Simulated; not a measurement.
Clean, relaxed (110) surface of AgCl, space group Fm-3m (No. 225) (top face towards +c; held atoms: 1, 2, 3, 4, 5, 6, 7, 8):

```xyz
16
Lattice="7.9366 0.0000 0.0000 0.0000 5.6120 0.0000 0.0000 0.0000 21.9525" Properties=species:S:1:pos:R:3 pbc="T T T"
Ag    1.9842    0.0000    8.0000
Ag    5.9525    0.0000    8.0000
Cl    1.9842    2.8060    8.0000
Cl    5.9525    2.8060    8.0000
Ag    3.9683    2.8060    9.9842
Ag    0.0000    2.8060    9.9842
Cl    3.9683    0.0000    9.9842
Cl    0.0000    0.0000    9.9842
Ag    5.9525    0.0000   12.1408
Ag    1.9842    0.0000   12.1408
Cl    5.9525    2.8060   12.0012
Cl    1.9842    2.8060   12.0012
Ag    0.0000    2.8060   13.7744
Ag    3.9683    2.8060   13.7744
Cl    0.0000    0.0000   13.9890
Cl    3.9683    0.0000   13.9890
```

These are results of DFT PBE, scalar-relativistic, plane waves, PAW, not measurements. Cutoff 420 eV; k points 2×3×1 on the computed 20-atom cell (Γ-centred); Gaussian smearing, width 0.05 eV; no spin polarisation. A dipole correction removes the field between periodic images along c.

CH2O is put on the top face, one molecule per 44.5 Å², and relaxed from 2 starts; the cell is lengthened along c to keep the vacuum. E_ads is per molecule, from the clean relaxed slab and the free relaxed molecule; negative means bound; no zero-point or thermal terms, forces under 0.04 eV/Å, and the free molecule is spin-polarised where open-shell. Heights count from the highest slab atom. Δp counts per cell along +c.

```tsv
start	E_ads (eV)	molecule	lowest atom's height (Å)	shortest contact	Δp (e·Å)
random tilt, lowest atom O over a top Cl site	-0.54	whole	1.00	O–Ag 2.45 Å	+0.212
heteroatom down, lowest atom O over a bridge Cl-Ag site	-0.54	whole	0.99	O–Ag 2.45 Å	+0.215
```

Each end is the local minimum that its start leads to. This functional has no dispersion correction, so weak binding is underestimated.

Wall-clock times, where recorded: PBE cell relaxation (2 atoms), 1.6 s; PBE single point (3 runs, 4 to 20 atoms), 2.9 to 25 s each; PBE relaxation (4 runs, 4 to 20 atoms), 17 s to 37 min each. They ran on 4 threads of various AMD EPYC and Arm Neoverse processors. Launch command of the longest: `dft run input.yaml --threads 4 --pin off --max-ram 10240MiB --backend cpu --events-out ev --progress --plain --runs-dir out`. This isn't a like-for-like benchmark. The hosts were shared, so the times are rough. The program was a development build.
